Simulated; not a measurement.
Ba:

```
Ba
1.0
     0.00000    3.23267    3.23267
     3.23267    0.00000    3.23267
     3.23267    3.23267    0.00000
Ba
1
Cartesian
  0.0000 0.0000 0.0000
```

This isn't the form of Ba at room conditions, which is bcc.

```yaml
Program: an electronic-structure code
Task: relaxation of cell and atoms
Functional: LDA
Potentials_or_basis: all-electron LAPW, scalar-relativistic
Basis_error_allowed: 0.001 eV/atom
k_mesh: 5 × 5 × 5
Occupations: fermi-dirac, width 0.05 eV
Spin: no spin polarisation
```

At the start: volume 67.56 Å³/atom.

**Question.** Where does the relaxation end?

**Answer.** Over 6 steps the energy falls by 77.9 meV/atom and the volume is 54.18 Å³/atom (-19.8 %); space group Fm-3m (No. 225, to 0.05 Å).

Step by step:
| step | energy change (eV) | largest force (eV/Å) | volume (Å³) |
| --- | --- | --- | --- |
| 1 | 0.0000 | 0.0000 | 67.56 |
| 2 | -0.0289 | 0.0000 | 64.42 |
| 3 | -0.0771 | 0.0000 | 55.31 |
| 4 | -0.0778 | 0.0000 | 53.90 |
| 5 | -0.0779 | 0.0000 | 54.18 |
| 6 | -0.0779 | 0.0000 | 54.18 |

Final structure:
```xyz
1
Lattice="0.0000 3.0033 3.0033 3.0033 0.0000 3.0033 3.0033 3.0033 0.0000" Properties=species:S:1:pos:R:3 pbc="T T T"
Ba    0.0000    0.0000    0.0000
```

Caveat: the k mesh is thin for a metal, which can move the energy by tens of meV per atom; the volume moved by over 15 %.

Timing: the LDA cell relaxation behind this took 3.9 s on one thread of Arm Neoverse V1, with a peak memory of 0.2 GiB. Command: `dft run input.yaml --threads 1 --pin off --max-ram 3072MiB --backend cpu --events-out ev --progress --plain --runs-dir out`. The host was shared, so the time is rough. The program was a development build.
